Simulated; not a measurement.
# Ni: the effect of functional

Ni:

```
Ni
1.0
     2.48024    0.00000    0.00000
    -1.24012    2.14795    0.00000
     0.00000    0.00000    4.12640
Ni
2
Cartesian
  1.2401 0.7160 3.0948
  0.0000 1.4320 1.0316
```

This isn't the form of Ni at room conditions, which is fcc.

The cell isn't the ideal one: volume scaled by 1.04.

Alike in all runs:

- Program: an electronic-structure code
- Task: single point
- Potentials or basis: all-electron LAPW, scalar-relativistic
- Cutoff: 313 eV (chosen from the basis error)
- Basis error allowed: 0.001 eV/atom
- k mesh: 12 × 12 × 7
- Occupations: fermi-dirac, width 0.05 eV
- Spin: collinear spin, ferromagnetic start
- Starting moments: [1.0, 1.0] μB

```tsv
functional	pressure (GPa)	moment (μB)
LDA	?	?
PBEsol	-10.6	1.34
r2SCAN	-7.7	1.53
```

**Question.** What does the run with functional LDA give?

**Answer.** Pressure -17.9 GPa; moment 1.28 μB.

Timing: 3 timed runs behind this (inputs of 2 atoms) took 35 to 84 s of wall time each, on 2 threads of AMD EPYC 7R43 (Zen 3). The hosts were shared with other jobs. The program was a development build.
